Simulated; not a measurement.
Runs of the program on MgSe. Symmetry: Fm-3m, No. 225, cubic system. The conventional cell has a = 5.451 Å, b = 5.451 Å, c = 5.451 Å, α = 90.00°, β = 90.00°, γ = 90.00°. Around Se (site symmetry m-3m) lie 6 Mg at 2.73 Å. Around Mg (site symmetry m-3m) lie 6 Se at 2.73 Å.

```tsv
task	level	potentials or basis	k mesh	cutoff (eV)	smearing	basis error allowed	mesh quality	gap on the mesh (eV)	pressure (GPa)	V0 of scaled cells (Å³/atom)	B0 (GPa)
single point	PBE	all-electron PAW datasets made for the crystal	4 × 4 × 4	160	fermi-dirac 0.05 eV	-	coarse	1.79	2.4	-	-
equation of state	LDA	all-electron LAPW, scalar-relativistic	8 × 8 × 8	-	fermi-dirac 0.05 eV	0.001 eV/atom	not flagged	-	-	19.60	69
single point	HSE06	all-electron PAW datasets made for the crystal	6 × 6 × 6	200	fermi-dirac 0.05 eV	-	not flagged	(a)	-	-	-
equation of state	PBEsol	all-electron LAPW, scalar-relativistic	8 × 8 × 8	-	fermi-dirac 0.05 eV	0.0005 eV/atom	not flagged	-	-	20.23	65
single point	PBE	all-electron LAPW, scalar-relativistic	3 × 3 × 3	174	fermi-dirac 0.02 eV	0.002 eV/atom	coarse	2.56	3.7	-	-
band structure	PBEsol	all-electron PAW datasets made for the crystal	8 × 8 × 8	160	fermi-dirac 0.05 eV	-	not flagged	1.77	(b)	-	-
equation of state	PBE	all-electron LAPW, scalar-relativistic	8 × 8 × 8	-	fermi-dirac 0.05 eV	0.0005 eV/atom	not flagged	-	-	20.89	61
single point	PBE	all-electron LAPW, scalar-relativistic	8 × 8 × 8	192	gaussian 0.1 eV	0.001 eV/atom	not flagged	1.82	2.0	-	-
single point	PBE	all-electron LAPW, scalar-relativistic	4 × 4 × 4	174	fermi-dirac 0.06 eV	0.002 eV/atom	coarse	1.79	(c)	-	-
band structure	PBEsol	all-electron LAPW, non-relativistic	8 × 8 × 8	191	fermi-dirac 0.05 eV	0.001 eV/atom	not flagged	1.83	0.3	-	-
equation of state	PBEsol	all-electron LAPW, scalar-relativistic	8 × 8 × 8	-	fermi-dirac 0.05 eV	0.001 eV/atom	not flagged	-	-	20.23	65
single point	PBE	all-electron PAW datasets made for the crystal	6 × 6 × 6	160	fermi-dirac 0.05 eV	-	not flagged	1.82	(d)	-	-
```

Alike in all rows: no spin polarisation; cell as given.

Fill in the values left out.

(a) 2.67; (b) -0.1; (c) 2.5; (d) 2.1.

Caveats: some runs use coarse meshes; an odd mesh through Γ misses points on the zone boundary, where band edges often lie (some runs); relativity is left out, which matters for the heavier elements (some runs).

A k mesh can miss the band edges, and the runs leave out spin-orbit coupling on Se.

Not every run made on this cell is shown here.

Wall times with 2 atoms in the input: PBE single point (5 runs), 0.93 to 3.7 s each; PBEsol band structure (2 runs), 5.1 to 6.7 s each; LDA equation of state, 10 s; PBEsol equation of state (2 runs), 11 to 19 s each; PBE equation of state, 39 s; HSE06 single point, 66 s. They ran on one thread of various AMD EPYC, Arm Neoverse and Intel Xeon processors. Launch command of the longest: `dft run input.yaml --threads 1 --pin off --max-ram 3072MiB --backend cpu --events-out ev --progress --plain --runs-dir out`. Each time covers all that its run computed. The hosts were shared, and the program was a development build.
